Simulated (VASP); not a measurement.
Input of a VASP 6.6.1 run:

The input INCAR:

```
PREC     = Accurate       # precision mode
ENCUT    = 520            # plane-wave cutoff, eV
EDIFF    = 1E-6           # SCF threshold, eV
ISMEAR   = 1              # smearing method
SIGMA    = 0.1            # smearing width, eV
LREAL    = F              # projectors in reciprocal space
LASPH    = T              # aspherical terms in the spheres
NELM     = 60             # most SCF steps
ALGO     = Fast           # electronic algorithm
ISIF     = 2              # what is computed and relaxed
LWAVE    = F              # write WAVECAR
LCHARG   = F              # write CHGCAR
GGA      = PS             # functional
ICORELEVEL= 1            
KPAR     = 4
```

File KPOINTS:

```
regular mesh
0
Gamma
  7 7 7
```

The input POSCAR:

```
SnAs
1.0
    0.0000000000      5.6810000000      5.6810000000
    5.6810000000      0.0000000000      5.6810000000
    5.6810000000      5.6810000000      0.0000000000
Sn As
8 8
Direct
    0.0000000000      0.0000000000      0.0000000000
    0.0000000000      0.0000000000      0.5000000000
    0.0000000000      0.5000000000      0.0000000000
    0.0000000000      0.5000000000      0.5000000000
    0.5000000000      0.0000000000      0.0000000000
    0.5000000000      0.0000000000      0.5000000000
    0.5000000000      0.5000000000      0.0000000000
    0.5000000000      0.5000000000      0.5000000000
    0.2500000000      0.2500000000      0.2500000000
    0.2500000000      0.2500000000      0.7500000000
    0.2500000000      0.7500000000      0.2500000000
    0.2500000000      0.7500000000      0.7500000000
    0.7500000000      0.2500000000      0.2500000000
    0.7500000000      0.2500000000      0.7500000000
    0.7500000000      0.7500000000      0.2500000000
    0.7500000000      0.7500000000      0.7500000000
```

Potentials or basis: VASP PAW PBE potentials, release 64 (Sn_d, As).

Launch:

```bash
$ cat potpaw_PBE.64/Sn_d/POTCAR potpaw_PBE.64/As/POTCAR > POTCAR
$ mpirun -np 4 vasp_std > vasp.out
```

Question: Estimate the band gap on the k mesh.

Answer: None (metal or under the smearing width).

Question: What does it give for the pressure?

Answer: 1.4 GPa.

Core levels (eV, on the scale of the bands):
```csv
atom,levels
1 Sn,"1s -28995.8, 2s -4367.3, 2p -3918.9, 3s -833.5, 3p -687.0, 3d -461.7, 4s -122.3, 4p -78.1"
2 Sn,"1s -28995.8, 2s -4367.3, 2p -3918.9, 3s -833.5, 3p -687.0, 3d -461.7, 4s -122.3, 4p -78.1"
3 Sn,"1s -28995.8, 2s -4367.3, 2p -3918.9, 3s -833.5, 3p -687.0, 3d -461.7, 4s -122.3, 4p -78.1"
4 Sn,"1s -28995.8, 2s -4367.3, 2p -3918.9, 3s -833.5, 3p -687.0, 3d -461.7, 4s -122.3, 4p -78.1"
5 Sn,"1s -28995.8, 2s -4367.3, 2p -3918.9, 3s -833.5, 3p -687.0, 3d -461.7, 4s -122.3, 4p -78.1"
6 Sn,"1s -28995.8, 2s -4367.3, 2p -3918.9, 3s -833.5, 3p -687.0, 3d -461.7, 4s -122.3, 4p -78.1"
```

Caveat: the PAW data sets were made with another functional, which shifts forces and pressure a little.

The VASP run behind this (16 atoms in its input) took 4.6 min (wall time) on 4 MPI ranks of Intel Xeon Platinum 8488C (Sapphire Rapids). The host was shared with other jobs, which can slow a run.
